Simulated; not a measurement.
Field gradients of S2O5F2 from run to run

Cell of run 1: a Materials Project structure (computed, not necessarily an observed phase).

Space group P-42_1c (No. 114); a = 7.4942, c = 9.2495 Å.

| site | Wyckoff | site symmetry | x | y | z |
| --- | --- | --- | --- | --- | --- |
| S | 8e | 1 | 0.5784 | 0.1739 | 0.6358 |
| O9 | 8e | 1 | 0.5249 | 0.7908 | 0.5124 |
| O10 | 8e | 1 | 0.3858 | 0.7046 | 0.7470 |
| O17 | 4d | 2.. | 0.5000 | 0.0000 | 0.2183 |
| F | 8e | 1 | 0.5934 | 0.2576 | 0.0846 |

One atom of each set is listed.

All runs are DFT with the program (plane waves and PAW, scalar-relativistic unless spin–orbit coupling is named, Γ-centred meshes, Fermi–Dirac smearing where given) in this cell.

Run 1: PBE, atoms as given; 420 eV, 3×3×3 k-points, smearing 0.02 eV.
Run 2: r2SCAN, atoms as given; 500 eV, 3×3×3 k-points, smearing 0.02 eV.
Run 3: PBEsol, atoms as given; 420 eV, 3×3×3 k-points, smearing 0.02 eV.

```json
{"run": "1", "S V_zz (η)": "-10.64 (0.35)", "O10 V_zz (η)": "10.96 (0.18)", "O17 V_zz (η)": "17.15 (0.64)", "F V_zz (η)": "24.2 (0.10)"}
{"run": "2", "S V_zz (η)": "?", "O10 V_zz (η)": "?", "O17 V_zz (η)": "?", "F V_zz (η)": "?"}
{"run": "3", "S V_zz (η)": "-10.62 (0.34)", "O10 V_zz (η)": "10.65 (0.19)", "O17 V_zz (η)": "16.88 (0.63)", "F V_zz (η)": "23.9 (0.10)"}
```

V_zz in 10²¹ V/m²; 4 of the 5 sets of like atoms are followed.

(1) Estimate the row of run 2.

Answers

(1) S: -11.40 (0.36); O10: 11.36 (0.18); O17: 17.68 (0.65); F: 25.2 (0.09). It lies nearest to run 1, from whose tensors on these sites it differs by 0.94 at most (largest principal value of the difference, on F).

In runs 1, 2, 3 the atoms aren't at the calculated equilibrium (largest force 1.4, 0.57, 1.1 eV/Å). The cell isn't the equilibrium one in run 1 (calculated pressure 7 GPa), and the entry's cell may itself be off.

Cost: 3 timed runs behind this (inputs of 36 atoms) needed 74 s to 2.6 min of wall time each, on one thread of Arm Neoverse V2. Launch command: `dft run input.yaml --threads 1 --pin off --max-ram 2560MiB --backend cpu --events-out ev --progress --plain --runs-dir out`. The hosts were shared with other jobs. The program was a development build.
